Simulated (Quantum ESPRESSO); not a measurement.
**AlAs: equation of state with LDA**

AlAs:

```
As Al
1.0
     0.00000    2.83040    2.83040
     2.83040    0.00000    2.83040
     2.83040    2.83040    0.00000
As Al
1 1
Direct
  0.75000 0.75000 0.75000
  0.00000 0.00000 0.00000
```

| Quantity | Value |
| --- | --- |
| Program | Quantum ESPRESSO 7.5 |
| Task | equation of state |
| Functional | LDA |
| Potentials or basis | GBRV 1.5 LDA |
| Cutoff | 612 eV |
| Density cutoff | 4898 eV |
| k mesh | 8 × 8 × 8 |
| Occupations | fermi-dirac, width 0.05 eV |
| Spin | no spin polarisation |

```yaml
Equilibrium_volume: 22.38 Å³/atom
Bulk_modulus: 76 GPa
Pressure_derivative_of_the_bulk_modulus: 4.4
```

Energy against volume, from the lowest point:
```tsv
volume (Å³/atom)	energy (meV/atom)
21.314	12.90
21.768	3.92
22.221	0.00
22.675	0.57
23.128	5.21
23.582	13.48
24.035	25.01
```

All runs of the series together: 65 s on 1 thread of Intel(R) Xeon(R) CPU @ 2.60GHz (Ice Lake) (shared host).

LDA usually gives volumes a few per cent too small. Zero-point motion and thermal expansion aren't in these numbers.
